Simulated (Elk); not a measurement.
The cell is the one relaxed in the Materials Project (mp-1001913), not relaxed further here; entries there can be hypothetical.

A run on HoBi: DFT, PBE, all-electron APW+lo, Dirac cores, scalar-relativistic bands (Elk 11.2.3 with local patches). The input:

```
tasks
  0
  110
  115
  15
  10
  21
  195
  196

xctype
  20

rgkmax
  8.0

gmaxvr
  16.0

lmaxapw
  10

lmaxo
  7

lmaxi
  3

nrmtscf
  2.0

nempty
  8

epspot
  1e-06

epsengy
  1e-05

maxscl
  120

hmaxvr
  6.0

lradstp
  4

swidth
  0.002

reducebf
  0.5

spinpol
  .true.

tforce
  .true.

sppath
  './'

avec
  7.33784811590 0.00000000000 0.00000000000
  0.00000000000 7.33784811590 0.00000000000
  0.00000000000 0.00000000000 7.33784811590

atoms
  2
  'Ho.in'
  1
  0.000000000000 0.000000000000 0.000000000000   0.000 0.000 -0.500
  'Bi.in'
  1
  0.500000000000 0.500000000000 0.500000000000   0.000 0.000 0.000

ngridk
  8 8 8

wplot
  120 100 1
  -0.55 0.3

plot1d
  8 40
  0.0000000000 0.0000000000 0.0000000000
  0.0000000000 0.5000000000 0.0000000000
  0.5000000000 0.5000000000 0.0000000000
  0.0000000000 0.0000000000 0.0000000000
  0.5000000000 0.5000000000 0.5000000000
  0.0000000000 0.5000000000 0.0000000000
  0.5000000000 0.5000000000 0.5000000000
  0.5000000000 0.5000000000 0.0000000000
```

Sphere radii set in the species files: Bi 2.80, Ho 2.80 bohr.

Total energy and RMS change of the potential by loop (first and last loops):

```
loop         E (Ha)  RMS ΔV (Ha)
   1  -34204.538428            –
   2  -34205.740331     3.11e+00
   3  -34193.218094     3.03e+00
   4  -34257.452785     2.43e+00
   5  -34118.192690     5.52e+00
 113  -34086.018063     5.24e+00
 114  -34251.651198     3.81e+00
 115  -34251.745600     2.29e+00
 116  -34086.026026     5.24e+00
 117  -34251.646674     3.81e+00
 118  -34251.742300     2.29e+00
 119  -34086.033121     5.24e+00
 120  -34251.642637            –
```

Messages:

```
Warning(rhonorm): total charge density incorrect for s.c. loop 1
 Calculated :    150.8018928
 Required   :    150.0000000
```

Task: Can this result be used?

Result: No. The loop stopped after 120 iterations without meeting its targets.

The Elk run behind this (2 atoms in its input) lasted 15 min of wall time on one thread (processor not recorded).
